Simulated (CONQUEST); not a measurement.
Crystal: BP.

```
P B
1.0
     3.20885    0.00000    0.00000
     0.00000    3.20885    0.00000
     0.00000    0.00000    4.53800
P B
2 2
Direct
  0.49849 0.99955 0.75510
  0.99849 0.49955 0.25510
  0.49720 0.49063 0.49967
  0.99720 0.99063 0.99967
```

The cell isn't the ideal one: atoms moved at random, drawn with an rms of 0.05 Å.

Base run:

* Program: CONQUEST 1.3
* Functional: PBE
* Potentials or basis: PseudoDojo NC PBE, SZ, linear scaling with L range 16 bohr, grid cutoff 120 Ha
* Occupations: none (density matrix without k points)
* Spin: no spin polarisation

Its results: pressure 19.7 GPa; largest force 0.981 eV/Å.

Problem. The run is repeated on the same cell with these changes: potentials or basis from PseudoDojo NC PBE, SZ, linear scaling with L range 16 bohr, grid cutoff 120 Ha to PseudoDojo NC PBE, SZ, linear scaling with L range 14 bohr, grid cutoff 120 Ha. What comes out?

Solution. Pressure 24.1 GPa; largest force 1.022 eV/Å.

Caveats: the atomic basis is small; the density matrix is cut off at a finite range, which raises the energy and shifts forces and pressure; the basis of atomic orbitals isn't converged, which shifts pressures, moduli and gaps.

Of two timed runs behind this (PBE single point), the shorter needed 57 s of wall time and the longer 73 s, on one thread of Intel Xeon 6975P-C (Granite Rapids). Launch command: `OMP_NUM_THREADS=1 Conquest`. The hosts were shared with other jobs.
